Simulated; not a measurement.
Input and command of a calculation (plane waves; scalar-relativistic PAW potentials unless the input names others):

```yaml
crystal:
  lattice:
    - [5.6118586604, 0.0161523637, 0.0011396895]
    - [1.484533438, 5.4326251178, -0.0218127522]
    - [1.0210764513, 1.7380921765, 5.322811317]
  atoms:
    - { symbol: Ca, position: [0.6747807685, 0.6432491162, 0.649429561] }
    - { symbol: Ca, position: [0.3252192315, 0.3567508838, 0.350570439] }
    - { symbol: P, position: [0.5988862449, 0.8000732724, 0.1034797903] }
    - { symbol: P, position: [0.4011137551, 0.1999267276, 0.8965202097] }
    - { symbol: P, position: [0.0042723114, 0.2003143509, -0.0009380381] }
    - { symbol: P, position: [0.9957276886, 0.7996856491, 1.0009380381] }
    - { symbol: P, position: [0.1267678523, 0.8208829288, 0.6053418895] }
    - { symbol: P, position: [0.8732321477, 0.1791170712, 0.3946581105] }
basis:
  ecutwfc: 420
kpoints:
  mp_grid: { grid: [8, 8, 8] }
hamiltonian:
  xc: pbe
scf:
  occupations: { method: gaussian, width: 0.01 }
  max_iter: 5
output:
  forces: true
  eigenvalues: true
  stress: true
```

```bash
dft run input.yaml --threads 1 --pin off --max-ram 2560MiB --backend cpu --events-out ev --progress --plain --runs-dir out
```

Abridged log:
```
Basis set: ecut = 420 eV, 3173 PW (Γ), exchange–correlation on 80×80×80 points (8 copies of the dense FFT grid, shifted against one another)
Bands: 33, of which v1, the nominal top of the filled ones, is band 25 counted from 1 (24 counted from 0)
Symmetry: 2 space group operations
k-points: 260 of 512
SCF iter   1: F=—  HF=-8173.034670 eV  |F-HF|=—  |Δ(HF+E_count)|=         —  Δρ=2.12e-3  dr2=6.81e-3  ethr=1.77e-3  ⟨swp⟩=12.5  Hψ=58413  notcnv=0
SCF iter   2: F=—  HF=-8173.038819 eV  |F-HF|=—  |Δ(HF+E_count)|=   4.15e-3  Δρ=1.19e-3  dr2=2.05e-3  ethr=1.36e-5  ⟨swp⟩=3.3  Hψ=22153  notcnv=0  defer=768
SCF iter   3: F=—  HF=-8173.039302 eV  |F-HF|=—  |Δ(HF+E_count)|=   4.83e-4  Δρ=3.37e-4  dr2=2.23e-4  ethr=4.10e-6  ⟨swp⟩=8.1  Hψ=51533  notcnv=0
automatic band count: iteration 3 solves 32 bands in place of 33: the levels show a gap, and the empty bands left out lie too high to hold charge; the band table lists the bands solved (type scf.n_extra_bands for more)
SCF iter   4: F=—  HF=-8173.039343 eV  |F-HF|=—  |Δ(HF+E_count)|=   4.06e-5  Δρ=1.22e-4  dr2=3.42e-5  ethr=4.47e-7  ⟨swp⟩=4.6  Hψ=36241  notcnv=0
SCF iter   5: F=—  HF=-8173.039360 eV  |F-HF|=—  |Δ(HF+E_count)|=   1.72e-5  Δρ=2.05e-5  dr2=1.17e-6  ethr=6.84e-8  ⟨swp⟩=8.2  Hψ=57985  notcnv=0
automatic band count: iteration 5 solves 33 bands in place of 32: the SCF can't look for a level among the bands left out, or has no iteration left to take one in, so it keeps every band
```

Question: Find the fault.

Answer: The fault is too few SCF iterations (scf.max_iter: not typed → 5, the first being the value of the sound run). Setting it back cures it. The log, from which this was withheld above, says: «Error: did not converge after 5 iterations: dr2 = 1.17e-6 (threshold 1.00e-7), under the density mixer `msr1`, which `scf.mixing.algorithm: auto` chose by the deck's other keys (type `scf.mixing.algorithm: msr1` to keep it); raise `scf.max_iter`, which need not help a stalled SCF, or adjust the mixing (`scf.mixing`) or, under a smearing, its width (`scf.occupations.width` …» The run stopped without converging. A reference run on usual settings, whose relaxation ended at this geometry, converged, and the end of its own relaxation has pressure 0.01 GPa, largest force 0.007 eV/Å, gap on the mesh 0.08 eV.

The run took 43 s on 1 thread of Intel(R) Xeon(R) 6975P-C (Granite Rapids), with other jobs on the host, peak memory 1.1 GiB.